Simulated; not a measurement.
# How far is PAW off for Li2Se?

```xyz
3
Lattice="-0.0600 2.9725 2.9725 2.9725 -0.0600 2.9725 2.9725 2.9725 -0.0600" Properties=species:S:1:pos:R:3 pbc="T T T"
Li    1.4712    1.4712    1.4712
Li    4.4137    4.4137    4.4137
Se    0.0000    0.0000    0.0000
```

Atoms are numbered in the order listed.

The cell comes from COD entry 1011373, which wasn't checked; take it as a given geometry. The listed cell was then made from it by scaling, straining or moving an atom.

All numbers are computed: DFT, LDA, PAW with the program's default frozen-core files, scalar-relativistic; DFT, LDA, all-electron LAPW, scalar-relativistic.

For PAW: a Γ-centred 9×9×9 k mesh, Fermi–Dirac smearing of 0.03 eV, cutoff 420 eV, no spin polarisation; the PAW files were made with PBE, and the program remakes their frozen cores for this functional. LAPW targets a basis error of 1 meV/atom. The runs share mesh, smearing and spin set-up. Plane-wave (PAW) pressures include the program's estimate of the Pulay term.

Stress and pressure are positive in compression.

The change that made this cell: equal xy, yz and zx engineering shear strains of -2 %.

PAW results:

```json
{"quantity": "pressure (GPa)", "PAW": "-2.55"}
{"quantity": "stress yz (GPa)", "PAW": "0.58"}
{"quantity": "stress xz (GPa)", "PAW": "0.58"}
{"quantity": "stress xy (GPa)", "PAW": "0.58"}
{"quantity": "force on Li1, y (eV/Å)", "PAW": "0.021"}
{"quantity": "band gap (eV)", "PAW": "2.844"}
```

(1) What does all-electron LAPW give for the same quantities?

Results:

(1) 
```json
{"quantity": "pressure (GPa)", "LAPW": "-2.53"}
{"quantity": "stress yz (GPa)", "LAPW": "0.58"}
{"quantity": "stress xz (GPa)", "LAPW": "0.58"}
{"quantity": "stress xy (GPa)", "LAPW": "0.58"}
{"quantity": "force on Li1, y (eV/Å)", "LAPW": "0.021"}
{"quantity": "band gap (eV)", "LAPW": "2.763"}
```

Cost: of two timed runs behind this (inputs of 3 atoms), the shorter took 2.4 s of wall time and the longer 7.7 s, on one thread of Intel Xeon 6975P-C (Granite Rapids). Launch command: `dft run input.yaml --threads 1 --pin off --max-ram 4096MiB --backend cpu --events-out ev --progress --plain --runs-dir out`. The hosts were shared, so the times are rough. The program was a development build.
